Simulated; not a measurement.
Input and command of a calculation (plane waves; scalar-relativistic PAW potentials unless the input names others):

```yaml
crystal:
  lattice:
    - [5.1985126888, -1.8033698261, 0.0389332699]
    - [5.1985126888, 1.8033698261, 0.0389332699]
    - [-1.7910839483, 0.0, 5.8007610637]
  atoms:
    - { symbol: Ni, position: [0.0, 0.0, 0.0], spin: 1.43 }
    - { symbol: C, position: [0.7659375199, 0.7659375199, 0.2132057066] }
    - { symbol: C, position: [0.2340624801, 0.2340624801, 0.7867942934] }
    - { symbol: S, position: [0.6183268605, 0.6183268605, 0.2631098799] }
    - { symbol: S, position: [0.3816731395, 0.3816731395, 0.7368901201] }
    - { symbol: "N", position: [0.8688032645, 0.8688032645, 0.1697662545] }
    - { symbol: "N", position: [0.1311967355, 0.1311967355, 0.8302337455] }
basis:
  ecutwfc: 420
kpoints:
  mp_grid: { grid: [10, 10, 6] }
hamiltonian:
  xc: pbe
  dispersion: d3bj
scf:
  occupations: { method: gaussian, width: 0.02 }
  max_iter: 60
output:
  forces: true
  eigenvalues: true
  stress: true
magnetization:
  spin_polarized: "yes please"
```

```bash
dft run input.yaml --threads 2 --pin off --max-ram 5120MiB --backend cpu --events-out ev --progress --plain --runs-dir out
```

Question: Will this input run?

Answer: The program refuses it, because of a value of the wrong type (magnetization.spin_polarized: true → "yes please"). With the sound run's settings it is accepted.

Abridged log:
```
Error: YAML parse error: error: line 29 column 19: invalid boolean (strict mode expects true/false)
  --> <input>:29:19
   |
27 |   stress: true
28 | magnetization:
29 |   spin_polarized: "yes please"
   |                   ^ invalid boolean (strict mode expects true/false)
```